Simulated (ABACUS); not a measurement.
## ZrH2 under changes of volume

One of the cells (9.323 Å³/atom); the others are scaled copies at fixed shape and fractional positions:

```
Zr H
1.0
     0.00000    2.40923    2.40923
     2.40923    0.00000    2.40923
     2.40923    2.40923    0.00000
Zr H
1 2
Direct
  0.00000 0.00000 0.00000
  0.25000 0.25000 0.25000
  0.75000 0.75000 0.75000
```

The cell is a database's computed one.

```yaml
Program: ABACUS 3.10.1
Functional: PBE
Potentials_or_basis: PseudoDojo NC SR 0.4.1 PBE standard
Cutoff: 1361 eV
Density_cutoff: 5442 eV
Basis: TZDP LCAO (the cutoffs set its grid)
k_mesh: 10 × 10 × 10
Occupations: fermi-dirac, width 0.05 eV
Spin: no spin polarisation
```

```csv
volume (Å³/atom),energy over the lowest point (meV/atom),pressure (GPa)
8.763,12.43,8.4
8.950,4.70,5.0
9.136,0.68,2.0
9.323,0.00,-0.7
9.509,2.35,-3.2
9.696,?,?
9.882,14.92,-7.4
```

**Question.** What does the run at 9.696 Å³/atom give?

**Answer.** Energy over the lowest point 7.41 meV/atom; pressure -5.4 GPa.

Worked out: A Birch-Murnaghan fit of order 3 (a polynomial in V^(-2/3)) to the other rows has its minimum at 9.27 Å³/atom with B0 = V·E''(V) = 133 GPa and B' = 4.1. It gives 7.42 meV/atom at 9.696 Å³/atom, against the run's 7.41, and -dE/dV = -5.4 GPa, against -5.4.

Energies are extrapolated to zero smearing.

Caveats: the atomic orbitals were generated for these runs and aren't a published set; the basis of atomic orbitals isn't converged, which shifts pressures, moduli and gaps.

Timing: 7 timed runs behind this (PBE equation of state; inputs of 3 atoms) needed 11 to 14 s of wall time each (median 11 s), on 4 MPI ranks of AMD EPYC 7B13 (Zen 3). Launch command: `OMP_NUM_THREADS=1 mpirun -np 4 abacus > log`. The hosts were shared, so the times are rough.
